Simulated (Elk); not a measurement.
BiTe in Elk: convergence with rgkmax

The system is BiTe.

```
Bi Te
1.0
     0.00000    3.23500    3.23500
     3.23500    0.00000    3.23500
     3.23500    3.23500    0.00000
Bi Te
1 1
Cartesian
  -0.0500 -0.0202 -0.0146
  3.2156 3.2006 3.2583
```

The cell isn't the ideal one: atoms moved at random, drawn with an rms of 0.05 Å.

* Program: Elk 11.2.3 (patched build)
* Task: convergence study
* Functional: LDA
* Potentials or basis: APW+lo
* rgkmax: 4
* k mesh: 5 × 5 × 5
* Occupations: fermi-dirac, width 0.05 eV
* Spin: no spin polarisation

These are the settings of the first run; the series varies rgkmax, with any setting tied to it.

Hardware: 4 threads of Arm Neoverse V1 (shared host).

Q: The values tried are 4, 5, 6, 7, 8, 9, 10, 11, loosest first. From which on does the largest force stay within 0.005 eV/Å of the tightest run that finished?

A: From 5 on.

```
rgkmax  energy less the tightest run, at zero smearing (meV/atom)  largest force (eV/Å)  SCF cycles  CPU time (s)  peak memory (GiB)
     4                                                    4963.58                 0.192          16            83               0.13
     5                                                    1903.13                 0.160          16            86               0.13
     6                                                     661.53                 0.159          16            95               0.14
     7                                                     205.88                 0.159          17           120               0.14
     8                                                      57.44                 0.160          17           160               0.15
     9                                                      14.04                 0.160          17           220               0.16
    10                                                       2.91                 0.160          16           340               0.19
    11                                                       0.00                 0.160          15           560               0.23
```

Not settled before the last step: the energy (to 1 meV/atom). The tightest run that finished is the yardstick and may itself not be fully converged.

Caveat, for the tightest run too: with lmaxo under 10 this program's forces and energies of distorted or low-symmetry cells aren't converged; some core charge leaks from the spheres.
